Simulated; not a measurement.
ZrRh: elastic constants from stress and strain

```
CELL_PARAMETERS angstrom
3.29500 0.00000 0.00000
0.00000 3.29500 0.00000
0.00000 0.00000 3.29500
ATOMIC_POSITIONS crystal
Zr 0.50000 0.50000 0.50000
Rh 0.00000 0.00000 0.00000
```

Atoms are numbered in the order listed.

The cell comes from COD entry 1523579, which wasn't checked; take it as a given geometry.

Spin polarisation is left out, and whether a magnetic state lies lower isn't shown here.

Level of theory: DFT, PBEsol, all-electron LAPW, scalar-relativistic.

The runs use a Γ-centred 11×11×11 k mesh, Fermi–Dirac smearing of 0.05 eV, basis error target 1 meV/atom, no spin polarisation.

The unstrained cell is at -6.11 GPa. Large strains and very small stresses are left out. Each strain is applied once, with fractional coordinates held (clamped ions), and σ below is the change of stress, positive in tension. One finite strain gives stress–strain coefficients at this pressure with an error of the order of the strain times third-order constants, a few per cent for each per cent of strain. In a metal the k mesh adds noise of tens of per cent to soft shears.

**Question.** With equal xy, yz and zx engineering shear strains of -1 %, the run gives σxy = -0.38 GPa and γxy = 2εxy = -0.0100. Which stiffness follows?

**Answer.** C44 (clamped ions) = σxy/γxy = 38 GPa.

**Question.** With equal xy, yz and zx engineering shear strains of +1 %, the run gives σxy = 0.34 GPa and γxy = 2εxy = 0.0100. Which stiffness follows?

**Answer.** C44 (clamped ions) = σxy/γxy = 34 GPa.

**Question.** The two estimates of C44 (clamped ions) differ. Why, and which value is best?

**Answer.** Finite strains add third-order terms, and in a metal the k mesh adds noise; two strains on one mesh can't tell these apart, so neither value is shown to be the better.

Run times: 3 timed runs behind this (inputs of 2 atoms) took 41 to 52 s of wall time each, on one thread of Arm Neoverse V1. Launch command: `dft run input.yaml --threads 1 --pin off --max-ram 3072MiB --backend cpu --events-out ev --progress --plain --runs-dir out`. The hosts were shared with other jobs. The program was a development build.
